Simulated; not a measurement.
# Th2SbN2: relaxing cell and atoms

The start is Th2SbN2, a crystal from a database, its volume scaled a little. Where does it settle when we relax cell and atoms, and what is it like there?

Method: DFT, PBE, no spin polarisation, plane waves, PAW.

### 1 The system as given

It takes space group I4/mmm (No. 139, tetragonal). The conventional cell has a = 4.009 Å, b = 4.009 Å, c = 13.435 Å, α = 90.00°, β = 90.00°, γ = 90.00°. N (site symmetry -4m2) is surrounded by 4 Th at 2.37 Å. Sb (site symmetry 4/mmm) has 8 Th at 3.53 Å and 8 N at 3.91 Å and 4 Sb at 4.01 Å as nearest neighbours. Th (site symmetry 4mm) is surrounded by 4 N at 2.37 Å.

As a file:

```xyz
5
Lattice="0.0000 4.0087 0.0000 4.0087 0.0000 0.0000 2.0043 2.0043 -6.7174" Properties=species:S:1:pos:R:3 pbc="T T T"
N     4.0087    2.0043   -3.3587
N     2.0043    4.0087   -3.3587
Sb    0.0000    0.0000    0.0000
Th    2.0043    2.0043   -2.0958
Th    4.0087    4.0087   -4.6216
```

It starts from an earlier solution of the starting cell (checkpoint.read).

### 2 The relaxation

Input file input.yaml:

```yaml
crystal:
  lattice:
    - [0.0, 4.008673, 0.0]
    - [4.008673, 0.0, 0.0]
    - [2.004337, 2.004337, -6.717423]
  atoms:
    - { symbol: "N", position: [0.25, 0.75, 0.5] }
    - { symbol: "N", position: [0.75, 0.25, 0.5] }
    - { symbol: Sb, position: [0.0, 0.0, 0.0] }
    - { symbol: Th, position: [0.344, 0.344, 0.312] }
    - { symbol: Th, position: [0.656, 0.656, 0.688] }
  symmetry: { tolerance: 0.0003 }
kpoints:
  mp_grid: { grid: [6, 6, 6], shift: [0, 0, 0] }
magnetization:
  spin_polarized: false
scf:
  occupations: { method: gaussian, width: 0.0487 }
  lower_state_search: "off"
hamiltonian:
  pseudopotentials: { kind: paw }
  xc: pbe
basis:
  ecutwfc: 420
  fft_grid_basis: typed
relax:
  max_steps: 40
  cell: { p_target: 0.0 }
output:
  forces: true
  stress: true
  eigenvalues: true
  bader: true
  populations: true
  elf: true
  write_potential: true
  volumetric_format: npy
  dos:
    e_range: [-12, 8]
    de: 0.05
    projected: { site_lists: { "N": ["N"], Sb: [Sb], Th: [Th] } }
  write_density: true
checkpoint:
  read: saved_state
```

Run with:

```bash
> dft run input.yaml --threads 2 --pin off --max-ram 2560MiB --backend cpu --events-out ev --progress --plain --runs-dir out
```

The log of the run, cut to the lines that bear on the results:

```text
Warning: checkpoint.read: basis.xc_grid differs: saved 1, current 2 (points along each axis for each point of the dense box; where the key is left out runs that use forces, runs that use the stress, dielectric runs by a finite field, finite-displacement phonons, runs of [...]
Warning: RAYON_NUM_THREADS=2 ignored (pool sized by the plan → 2); use --threads N
Th: projections on atomic orbitals take those of the free atom [Xe 4f14 5d10] 5f0 6s2 6p6 6d2 7s2, of charge +0.00 (hamiltonian.pseudopotentials.projection_atoms); the dataset's partial waves leave at most 9.8e-5 of an orbital's norm unspanned inside its sphere
[...]
Pseudopotentials: kind: paw
Pseudopotential: N, paw, valence charge 5, recommended cutoff 420 eV (normal), N.paw
Pseudopotential: Sb, paw, valence charge 15, recommended cutoff 420 eV (normal), Sb.paw
Pseudopotential: Th, paw, valence charge 12, recommended cutoff 420 eV (normal), Th.paw
Functional definition: PBE
[...]
Crystal: 5 atoms, lattice volume = 107.945 Å³
Basis set: ecut = 420 eV, 2099 PW (Γ), exchange–correlation on 54×54×100 points (8 copies of the dense FFT grid, shifted against one another)
Bands: 30, of which v1, the nominal top of the filled ones, is band 25 counted from 1 (24 counted from 0)
Symmetry: 16 space group operations
Space group: I4/mmm (ITA 139), of the structure as read, at distance tolerance 1.4e-3 Å
k-points: 30 of 216
[...]
SCF iter   1: F=—  HF=-33727.124469 eV  |F-HF|=—  |Δ(HF+E_count)|=         —  Δρ=2.86e-3  dr2=3.26e-2  ethr=6.66e-5  ⟨swp⟩=1.5  Hψ=5273  notcnv=0
[...]
relax step   1: F+E_penalty+E_count = -33727.11811768 eV  Δ(F+E_penalty+E_count) = +0.000e0 eV  max|allowed force component| = 2.013e0 eV/Å  Δτ_max = 0.0000 Å  P = -0.906 GPa  Ω = 107.945 Å³  (8 SCF iters, dr2 threshold 1.00e-7 eV, accepted)
[...]
relax step   3: F+E_penalty+E_count = -33727.36533188 eV  Δ(F+E_penalty+E_count) = -1.917e-1 eV  max|allowed force component| = 2.216e-1 eV/Å  Δτ_max = 0.0767 Å  P = +0.204 GPa  Ω = 112.259 Å³  energy of the carried Pulay correction = -4.838e-3 eV  (8 SCF iters, dr2 threshold 5.00e-7 eV, accepted)
[...]
relax step   4: F+E_penalty+E_count = -33727.37548926 eV  Δ(F+E_penalty+E_count) = -1.016e-2 eV  max|allowed force component| = 6.525e-2 eV/Å  Δτ_max = 0.0163 Å  P = -0.032 GPa  Ω = 113.590 Å³  energy of the carried Pulay correction = -6.294e-3 eV  (7 SCF iters, dr2 threshold 5.00e-7 eV, accepted)
[...]
SCF iter   2: F=—  HF=-33727.375764 eV  |F-HF|=—  |Δ(HF+E_count)|=   2.42e-5  Δρ=2.67e-4  dr2=1.13e-4  ethr=4.13e-7  ⟨swp⟩=2.0  Hψ=1144  notcnv=0
```

### 3 The log goes on: semilocal partner

The log, continued:

```text
SCF iter   3: F=—  HF=-33727.375778 eV  |F-HF|=—  |Δ(HF+E_count)|=   1.44e-5  Δρ=1.35e-4  dr2=3.45e-5  ethr=2.32e-7  ⟨swp⟩=2.1  Hψ=1105  notcnv=0
SCF iter   4: F=—  HF=-33727.375775 eV  |F-HF|=—  |Δ(HF+E_count)|=   3.60e-6  Δρ=4.19e-5  dr2=9.12e-6  ethr=7.05e-8  ⟨swp⟩=2.0  Hψ=1243  notcnv=0
SCF iter   5: F=—  HF=-33727.375773 eV  |F-HF|=—  |Δ(HF+E_count)|=   1.65e-6  Δρ=1.45e-5  dr2=8.29e-7  ethr=1.86e-8  ⟨swp⟩=2.0  Hψ=1159  notcnv=0
SCF iter   6: F=-33727.375773 eV  HF=-33727.375773 eV  |F-HF|=3.84e-8  |Δ(HF+E_count)|=   2.84e-7  Δρ=4.97e-6  dr2=6.80e-8  ethr=5.43e-10  ⟨swp⟩=12.8  Hψ=7531  notcnv=0
SCF 5 converged in 6 iterations: F = -33727.375773 eV  dr2 = 6.80e-8
relax step   5: F+E_penalty+E_count = -33727.37577280 eV  Δ(F+E_penalty+E_count) = -2.835e-4 eV  max|allowed force component| = 8.091e-3 eV/Å  Δτ_max = 0.0052 Å  P = +0.003 GPa  Ω = 113.917 Å³  energy of the carried Pulay correction = -6.649e-3 eV  (6 SCF iters, dr2 threshold 2.66e-7 eV, accepted)
Basis set: ecut = 420 eV, 2251 PW (Γ), exchange–correlation on 60×60×108 points (8 copies of the dense FFT grid, shifted against one another)
Initial wavefunctions: pseudopotential atomic-orbital guess (no wavefunctions were taken with the density)
iter 1 solved again at ethr=1.67e-7 eV; its pass at ethr=3.10e-3 eV (dr2=8.16e-5 eV) is discarded
SCF iter   1: F=—  HF=-33727.384820 eV  |F-HF|=—  |Δ(HF+E_count)|=         —  Δρ=2.13e-4  dr2=9.40e-6  ethr=1.67e-7  ⟨swp⟩=3.9  Hψ=6990  notcnv=0
preconditioner: auto → Kerker (q_TF=auto, 2.370 Å⁻¹)  [metal: Δε(μ)=0.014 eV  Ē_g=11.105 eV  σ=0.049 eV  W_gap=0.16  n_scr=24 (ndim 8)  ℏωp=20.6 eV  f_vac=0.000  D(μ)=6.65/eV (n_scr^D=62)]
SCF iter   2: F=—  HF=-33727.384824 eV  |F-HF|=—  |Δ(HF+E_count)|=   4.47e-6  Δρ=1.06e-4  dr2=2.41e-6  ethr=1.92e-8  ⟨swp⟩=2.0  Hψ=1240  notcnv=0
SCF iter   3: F=—  HF=-33727.384831 eV  |F-HF|=—  |Δ(HF+E_count)|=   6.83e-6  Δρ=4.83e-5  dr2=3.62e-7  ethr=4.92e-9  ⟨swp⟩=2.0  Hψ=1117  notcnv=0
SCF iter   4: F=—  HF=-33727.384832 eV  |F-HF|=—  |Δ(HF+E_count)|=   1.51e-6  Δρ=1.44e-6  dr2=4.84e-9  ethr=7.38e-10  ⟨swp⟩=2.0  Hψ=1418  notcnv=0
SCF iter   5: F=—  HF=-33727.384832 eV  |F-HF|=—  |Δ(HF+E_count)|=  4.00e-10  Δρ=4.37e-7  dr2=1.12e-9  ethr=9.87e-12  ⟨swp⟩=2.4  Hψ=1245  notcnv=0
SCF iter   6: F=—  HF=-33727.384832 eV  |F-HF|=—  |Δ(HF+E_count)|=  2.18e-10  Δρ=2.43e-7  dr2=1.69e-10  ethr=2.28e-12  ⟨swp⟩=2.0  Hψ=1322  notcnv=0
SCF iter   7: F=-33727.384832 eV  HF=-33727.384832 eV  |F-HF|=2.18e-11  |Δ(HF+E_count)|=  7.28e-12  Δρ=5.65e-8  dr2=6.68e-12  ethr=1.00e-12  ⟨swp⟩=8.4  Hψ=4957  notcnv=0
SCF 6 converged in 7 iterations: F = -33727.384832 eV  dr2 = 6.68e-12
relax step   6: F+E_penalty+E_count = -33727.38483239 eV  Δ(F+E_penalty+E_count) = -9.060e-3 eV  max|allowed force component| = 5.787e-3 eV/Å  Δτ_max = 0.0000 Å  P = +0.112 GPa  Ω = 113.917 Å³  stress off target by 1.49e-1 GPa  SCF on the basis re-selected at this cell (its energy is not comparable with the rows above)  (7 SCF iters)
basis re-selected at this cell: Δ(F+E_penalty+E_count) = -9.060e-3 eV, ΔP = +0.109 GPa vs the last step (what re-selecting the basis moved, of the pressure what is left beyond the Pulay correction that the steps carried, after the strain that the cell walked since its last selection, with what the two solves' SCF thresholds leave and, on support functions, any second-order correction that the steps lacked; it is no measure of the basis error at this ecutwfc). The dense FFT grid was sized anew with the basis: this SCF ran on 30×30×54 points, the steps before it on 27×27×50, so part of this shift can come from that change (see relax.cell in the input reference). This SCF's stress stands 1.49e-1 GPa from its target on what of the cell is left free (relax.cell.stress_tol is 5.00e-2 GPa) and its largest allowed force component is 5.79e-3 eV/Å (relax.f_tol is 1.00e-2 eV/Å): not within both, so this SCF does not close the relaxation
Crystal: 5 atoms, lattice volume = 114.083 Å³
iter 1 solved again at ethr=9.81e-8 eV; its pass at ethr=3.10e-3 eV (dr2=4.81e-5 eV) is discarded
SCF iter   1: F=—  HF=-33727.384739 eV  |F-HF|=—  |Δ(HF+E_count)|=         —  Δρ=1.37e-4  dr2=5.41e-5  ethr=9.81e-8  ⟨swp⟩=2.8  Hψ=5623  notcnv=0
preconditioner: auto → Kerker (q_TF=auto, 2.370 Å⁻¹)  [metal: Δε(μ)=0.014 eV  Ē_g=11.103 eV  σ=0.049 eV  W_gap=0.16  n_scr=24 (ndim 8)  ℏωp=20.6 eV  f_vac=0.000  D(μ)=6.67/eV (n_scr^D=62)]
SCF iter   2: F=—  HF=-33727.384724 eV  |F-HF|=—  |Δ(HF+E_count)|=   1.54e-5  Δρ=7.36e-5  dr2=1.94e-5  ethr=9.81e-8  ⟨swp⟩=2.0  Hψ=1115  notcnv=0
SCF iter   3: F=—  HF=-33727.384721 eV  |F-HF|=—  |Δ(HF+E_count)|=   2.48e-6  Δρ=4.39e-5  dr2=8.31e-6  ethr=3.97e-8  ⟨swp⟩=2.0  Hψ=1101  notcnv=0
SCF iter   4: F=—  HF=-33727.384720 eV  |F-HF|=—  |Δ(HF+E_count)|=   1.28e-6  Δρ=1.59e-5  dr2=9.75e-7  ethr=1.70e-8  ⟨swp⟩=2.0  Hψ=1140  notcnv=0
SCF iter   5: F=—  HF=-33727.384720 eV  |F-HF|=—  |Δ(HF+E_count)|=   2.16e-7  Δρ=7.08e-6  dr2=1.42e-7  ethr=1.99e-9  ⟨swp⟩=2.1  Hψ=1346  notcnv=0
SCF iter   6: F=-33727.384720 eV  HF=-33727.384720 eV  |F-HF|=2.64e-9  |Δ(HF+E_count)|=   3.45e-8  Δρ=1.84e-6  dr2=7.17e-9  ethr=1.13e-10  ⟨swp⟩=9.7  Hψ=6174  notcnv=0
SCF 7 converged in 6 iterations: F = -33727.384720 eV  dr2 = 7.17e-9
relax step   7: F+E_penalty+E_count = -33727.38471984 eV  Δ(F+E_penalty+E_count) = +1.126e-4 eV  max|allowed force component| = 1.221e-4 eV/Å  Δτ_max = 0.0009 Å  P = +0.017 GPa  Ω = 114.083 Å³  energy of the carried Pulay correction = -1.878e-4 eV  (6 SCF iters, dr2 threshold 5.55e-8 eV, accepted)
iter 1 solved again at ethr=1.49e-7 eV; its pass at ethr=3.10e-3 eV (dr2=7.32e-5 eV) is discarded
SCF iter   1: F=—  HF=-33727.384912 eV  |F-HF|=—  |Δ(HF+E_count)|=         —  Δρ=5.93e-6  dr2=1.09e-8  ethr=1.49e-7  ⟨swp⟩=3.8  Hψ=7039  notcnv=0
eigensolver tolerance schedule: the retry pair's looser diagonalisation over-reported the residual by 6720.06 of it (diagonalisation noise at 0.48 of the residual, at the tolerance the schedule requests for it); recorded, not acted on — ethr = c·dr2/N_el stays at c = 1.0e-1
preconditioner: auto → Kerker (q_TF=auto, 2.370 Å⁻¹)  [metal: Δε(μ)=0.014 eV  Ē_g=11.104 eV  σ=0.049 eV  W_gap=0.16  n_scr=24 (ndim 8)  ℏωp=20.6 eV  f_vac=0.000  D(μ)=6.66/eV (n_scr^D=62)]
SCF iter   2: F=—  HF=-33727.384901 eV  |F-HF|=—  |Δ(HF+E_count)|=   1.12e-5  Δρ=3.21e-6  dr2=6.93e-9  ethr=2.22e-11  ⟨swp⟩=3.7  Hψ=2119  notcnv=0
SCF iter   3: F=—  HF=-33727.384901 eV  |F-HF|=—  |Δ(HF+E_count)|=   5.15e-9  Δρ=1.46e-6  dr2=2.29e-9  ethr=1.41e-11  ⟨swp⟩=2.0  Hψ=1108  notcnv=0
SCF iter   4: F=—  HF=-33727.384901 eV  |F-HF|=—  |Δ(HF+E_count)|=   1.09e-9  Δρ=3.54e-7  dr2=4.87e-10  ethr=4.67e-12  ⟨swp⟩=2.1  Hψ=1168  notcnv=0
SCF iter   5: F=—  HF=-33727.384901 eV  |F-HF|=—  |Δ(HF+E_count)|=  5.82e-11  Δρ=1.53e-7  dr2=7.45e-11  ethr=1.00e-12  ⟨swp⟩=2.0  Hψ=1205  notcnv=0
SCF iter   6: F=-33727.384901 eV  HF=-33727.384901 eV  |F-HF|=1.46e-11  |Δ(HF+E_count)|=  7.28e-12  Δρ=9.70e-8  dr2=2.15e-11  ethr=1.00e-12  ⟨swp⟩=8.4  Hψ=4815  notcnv=0
SCF 8 converged in 6 iterations: F = -33727.384901 eV  dr2 = 2.15e-11
relax step   8: F+E_penalty+E_count = -33727.38490090 eV  Δ(F+E_penalty+E_count) = -1.811e-4 eV  max|allowed force component| = 8.809e-5 eV/Å  Δτ_max = 0.0000 Å  P = +0.018 GPa  Ω = 114.083 Å³  stress off target by 1.99e-2 GPa  SCF on the basis re-selected at this cell (its energy is not comparable with the rows above)  (6 SCF iters)
basis re-selected at this cell: Δ(F+E_penalty+E_count) = -1.811e-4 eV, ΔP = +0.001 GPa vs the last step (what re-selecting the basis moved, of the pressure what is left beyond the Pulay correction that the steps carried, after the strain that the cell walked since its last selection, with what the two solves' SCF thresholds leave and, on support functions, any second-order correction that the steps lacked; it is no measure of the basis error at this ecutwfc). This SCF's stress stands 1.99e-2 GPa from its target on what of the cell is left free (relax.cell.stress_tol is 5.00e-2 GPa) and its largest allowed force component is 8.81e-5 eV/Å (relax.f_tol is 1.00e-2 eV/Å): within both
SCF converged after 6 iterations
Free energy (F): -33727.384901 eV
Harris-Foulkes:  -33727.384901 eV  (|F-HF|=1.46e-11)
Internal energy: -33727.377000 eV  (E = F + TS)
E sigma→0 (E₀):  -33727.380950 eV
Entropy (-TS):   -0.007901 eV (-1.580 meV/atom)
Fermi energy:    11.427614 eV
--- Per-component energies (eV) ---
  E_band       = -164.231019
  E_kinetic    = 923.658973
  E_local      = -2907.285645  (includes V_loc(G=0)·N_el)
  E_nonlocal   = 773.091878
  E_hartree    = 1139.799112
  E_xc         = -1037.628950
  E_vxc        = -605.696156  (∫ρ·V_xc dr)
  E_paw        = -28928.523559  (= ΣΔE_a)
  E_vpaw       = -627.598599  (= ΣTr[D̂ρ^β])
  E_aug_tail   = 0.000187  (compensation charges beyond the density's cutoff)
  E_ewald      = -3690.488996
  E_smearing   = -0.007901  (= −TS)
  E_closure    = -0.000000  (closes the sum)
  Σ components = -33727.384901   (vs F -33727.384901, Δ=0.00e0)
--- Forces (eV/Å), atoms counted from 1 ---
  atom   1  N      0.00000000     0.00000000    -0.00000000
  atom   2  N     -0.00000000    -0.00000000     0.00000000
  atom   3  Sb    -0.00000000    -0.00000000     0.00000000
  atom   4  Th    -0.00000000    -0.00000000     0.00008809
  atom   5  Th     0.00000000     0.00000000    -0.00008809
  max |Σ_I F_I| component: 1.11e-16 eV/Å
--- Stress (GPa, compression-positive) ---
        0.019933       0.000000       0.000000
        0.000000       0.019933       0.000000
        0.000000       0.000000       0.012752
  P = ⅓ Tr σ = 0.0175 GPa (0.175 kbar)
--- Band table (eV; the first three rows and the last of 30) ---
  k-point 0: bands = ["-26.6901", "-26.5462", "-16.4691", "-16.4660", "-16.3648", "-16.3648", "-16.3220", "-6.3542", "-5.0301", "-5.0301", "-4.4457", "-4.3655", "-4.3655", "-1.5059", "-0.0324", "3.1461", "7.0800", "8.1912", "8.7265", "8.7265", "9.8730", "9.8730", "11.0184", "12.3942", "12.3942", "13.2058", "13.9777", "14.0866", "14.3254", "14.8360"]
  k-point 1: bands = ["-26.6897", "-26.5466", "-16.4691", "-16.4660", "-16.3648", "-16.3648", "-16.3220", "-6.3426", "-5.0318", "-5.0318", "-4.4730", "-4.3633", "-4.3633", "-1.5059", "0.0182", "3.0849", "7.1900", "8.1968", "8.6997", "8.6997", "9.9161", "9.9161", "10.6656", "12.3534", "12.3534", "13.4206", "13.7160", "14.3257", "14.3317", "14.9376"]
  k-point 2: bands = ["-26.6890", "-26.5473", "-16.4691", "-16.4660", "-16.3648", "-16.3648", "-16.3220", "-6.3186", "-5.0354", "-5.0354", "-4.5279", "-4.3589", "-4.3589", "-1.5059", "0.1229", "2.9613", "7.4396", "8.2084", "8.6504", "8.6504", "10.0002", "10.0002", "10.0755", "12.2705", "12.2705", "13.4830", "13.6411", "14.3264", "14.5306", "15.1277"]
  k-point 29: bands = ["-26.5726", "-26.5713", "-16.4740", "-16.4524", "-16.3672", "-16.3672", "-16.3171", "-6.7605", "-6.7571", "-4.9545", "-4.8966", "-4.7662", "-4.7583", "1.2569", "1.2724", "3.9493", "7.8458", "8.2454", "9.3299", "9.3893", "9.8166", "9.8168", "10.4773", "10.4995", "10.8502", "13.5148", "13.9987", "14.1205", "14.1995", "14.8961"]
--- Relaxed structure (6 steps of the walk, 6 accepted, 2 SCFs on fresh bases) ---
  F+E_penalty+E_count = -33727.38490090 eV   max|allowed force component| = 8.809e-5 eV/Å   (the final SCF, on the basis selected at the relaxed cell)
  cell:  # Å, volume = 114.0832 Å³
    - [-2.8144923263169387e-15, 4.0551936171156, 1.5092073328797446e-7]
    - [4.0551936171156, -2.8144923262176885e-15, 1.5092073328530753e-7]
    - [2.0275970667456846, 2.0275970667456846, -6.9374288298391695]
  atoms:
    - { symbol: N, position: [0.2499999999999999, 0.75, 0.49999999999999994] }
    - { symbol: N, position: [0.75, 0.2499999999999999, 0.49999999999999994] }
    - { symbol: Sb, position: [4.035031225659765e-20, 4.035036158660405e-20, -8.070075179764049e-20] }
    - { symbol: Th, position: [0.33353475227296586, 0.33353475227296586, 0.33293049545406794] }
    - { symbol: Th, position: [0.6664652477270337, 0.6664652477270337, 0.667069504545932] }
--- Löwdin populations: 5 sites ---
  site symbol       q [e]
     0      N      5.4376
     1      N      5.4376
     2     Sb     15.3485
     3     Th     11.3428
     4     Th     11.3428
  spilling = 0.001853 (of n_electrons = 49.000000)
--- Bader charges: 5 sites ---
  site symbol  charge [e]  shift [e]
     0      N     -1.6525     0.0014
     1      N     -1.6525     0.0014
     2     Sb     -1.0909     0.0000
     3     Th      2.1979     0.0014
     4     Th      2.1979     0.0014
  estimated error of the sums over rays = 2.8e-4 e
```

Wall time 61 s (2 threads of Arm Neoverse V1, shared host); peak memory 0.47 GiB.

Relaxation path:

```csv
step,energy from step 1 (eV/cell),largest force component (eV/Å),pressure (GPa),volume (Å³)
1,0.0000,2.0132,-0.91,107.95
2,-0.0555,2.1829,6.89,110.32
3,-0.2472,0.2216,0.20,112.26
4,-0.2574,0.0653,-0.03,113.59
5,-0.2577,0.0081,0.00,113.92
6,-0.2667,0.0058,0.11,113.92
7,-0.2666,0.0001,0.02,114.08
8,-0.2668,0.0001,0.02,114.08
```

Step 1 is the start. Steps 6, 8 repeat the geometry before on a plane-wave basis chosen anew for that cell, so the energy can jump there without any move; the table keeps such jumps.

| input's cell | before | after | change |
| --- | --- | --- | --- |
| a (Å) | 4.009 | 4.055 | +1.2 % |
| b (Å) | 4.009 | 4.055 | +1.2 % |
| c (Å) | 7.291 | 7.507 | +3.0 % |
| α (°) | 74.04 | 74.33 | +0.29° |
| β (°) | 74.04 | 74.33 | +0.29° |
| volume (Å³/atom) | 21.59 | 22.82 | +5.7 % |

The largest move, 0.15 Å, apart from the change of the cell, is shared by several atoms, Th5 among them.

### 4 Total and projected density of states

Counts of states in windows (eV from the Fermi level; tetrahedra), total and projected:

```csv
from,to,total,N p,Sb s,Sb p,Th d,Th f
-8.0,-7.0,1.14,0.00,0.94,0.01,0.13,0.01
-7.0,-6.0,0.00,0.00,0.00,0.00,0.00,0.00
-6.0,-5.0,0.00,0.00,0.00,0.00,0.00,0.00
-5.0,-4.0,0.05,0.02,0.00,0.01,0.02,0.00
-4.0,-3.0,2.87,1.32,0.03,0.28,0.75,0.12
-3.0,-2.0,6.20,3.29,0.03,0.38,1.81,0.30
-2.0,-1.0,4.17,1.77,0.02,1.11,0.56,0.44
-1.0,0.0,3.48,0.90,0.02,1.63,0.34,0.39
0.0,1.0,1.20,0.09,0.01,0.80,0.12,0.14
1.0,2.0,0.03,0.00,0.00,0.02,0.01,0.01
2.0,3.0,4.93,0.15,0.04,0.05,1.83,2.32
```

The bands computed are complete only to about 3.2 eV above the Fermi level.

### 5 Charges

By element, from the tables in the log (a charge is positive for electrons lost): Löwdin charges also hold the electrons that the projection spills.

```csv
element,atoms,Bader charge (e),Bader volume (Å³),Löwdin charge (e)
N,2,-1.65,13.8,-0.44
Sb,1,-1.09,42.5,-0.35
Th,2,+2.20,21.9,+0.66
```

### 6 Fields in real space

Maps in the plane spanned by a and b at height 0.000 along c (axes of the input's cell), one cell: a runs left to right (12 points from zero), b bottom to top (12 points), 90° apart. Near the nuclei they are pseudo-fields.

Valence density. Values in e/Å³, 12 rows by 12 columns:
```
11.80  6.19  1.35  0.42  0.18  0.10  0.08  0.10  0.18  0.42  1.35  6.19
 2.06  1.35  0.60  0.28  0.14  0.08  0.07  0.08  0.14  0.28  0.60  1.35
 0.49  0.42  0.28  0.17  0.10  0.07  0.06  0.07  0.10  0.17  0.28  0.42
 0.20  0.18  0.14  0.10  0.07  0.05  0.05  0.05  0.07  0.10  0.14  0.18
 0.10  0.10  0.08  0.07  0.05  0.04  0.04  0.04  0.05  0.07  0.08  0.10
 0.08  0.08  0.07  0.06  0.05  0.04  0.04  0.04  0.05  0.06  0.07  0.08
 0.10  0.10  0.08  0.07  0.05  0.04  0.04  0.04  0.05  0.07  0.08  0.10
 0.20  0.18  0.14  0.10  0.07  0.05  0.05  0.05  0.07  0.10  0.14  0.18
 0.49  0.42  0.28  0.17  0.10  0.07  0.06  0.07  0.10  0.17  0.28  0.42
 2.06  1.35  0.60  0.28  0.14  0.08  0.07  0.08  0.14  0.28  0.60  1.35
11.80  6.19  1.35  0.42  0.18  0.10  0.08  0.10  0.18  0.42  1.35  6.19
23.10 11.80  2.06  0.49  0.20  0.10  0.08  0.10  0.20  0.49  2.06 11.80
```

ELF. Values, 12 rows by 12 columns:
```
0.00 0.04 0.28 0.39 0.53 0.37 0.26 0.37 0.53 0.39 0.28 0.04
0.21 0.28 0.36 0.48 0.52 0.34 0.24 0.34 0.52 0.48 0.36 0.28
0.37 0.39 0.48 0.56 0.45 0.28 0.20 0.28 0.45 0.56 0.48 0.39
0.52 0.53 0.52 0.45 0.32 0.18 0.14 0.18 0.32 0.45 0.52 0.53
0.38 0.37 0.34 0.28 0.18 0.11 0.09 0.11 0.18 0.28 0.34 0.37
0.27 0.26 0.24 0.20 0.14 0.09 0.07 0.09 0.14 0.20 0.24 0.26
0.38 0.37 0.34 0.28 0.18 0.11 0.09 0.11 0.18 0.28 0.34 0.37
0.52 0.53 0.52 0.45 0.32 0.18 0.14 0.18 0.32 0.45 0.52 0.53
0.37 0.39 0.48 0.56 0.45 0.28 0.20 0.28 0.45 0.56 0.48 0.39
0.21 0.28 0.36 0.48 0.52 0.34 0.24 0.34 0.52 0.48 0.36 0.28
0.00 0.04 0.28 0.39 0.53 0.37 0.26 0.37 0.53 0.39 0.28 0.04
0.00 0.00 0.21 0.37 0.52 0.38 0.27 0.38 0.52 0.37 0.21 0.00
```

Atoms within 0.2 Å of the plane, in fractions of a and b: Sb at (0.00, 0.00).

Scans along the contacts give these minima of the density:

```csv
contact,length (Å),minimum at (fraction),density (e/Å³),ELF
N1–Th4,2.336,0.45,0.609,0.35
Sb3–Sb3,4.055,0.50,0.081,0.27
```

(Part 1 of 2 ends here.)
